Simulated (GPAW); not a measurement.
LiBr, 2 atoms in the cell. The structure is cubic, space group Fm-3m (No. 225). The conventional cell has a = 5.501 Å, b = 5.501 Å, c = 5.501 Å, α = 90.00°, β = 90.00°, γ = 90.00°. Around Br (site symmetry m-3m) lie 6 Li at 2.75 Å. Li (site symmetry m-3m) has 6 Br at 2.75 Å as nearest neighbours. 

```yaml
Program: GPAW 26.7.0
Task: single point
Functional: HSE06
Potentials_or_basis: GPAW PAW data sets (gpaw-data 1.2.1)
Cutoff: 600 eV
Basis: pw
k_mesh: 6 × 6 × 6
Occupations: fermi-dirac, width 0.05 eV
Spin: no spin polarisation
Maxiter: 60
Ranks: 8
```

Potentials or basis: GPAW PAW data sets (gpaw-data 1.2.1), pw.

Command:

```sh
$ OMP_NUM_THREADS=1 mpirun -n 8 gpaw python run.py
```

Hardware: 8 MPI ranks on Arm Neoverse V2, on a shared host.

Estimate the wall time of this run.

Run time: 10 min on 8 MPI ranks on Arm Neoverse V2, on a shared host, peak memory 0.2 GiB a rank. Counts: scf iterations 16, plane waves 1411, bands 9, k points 16.
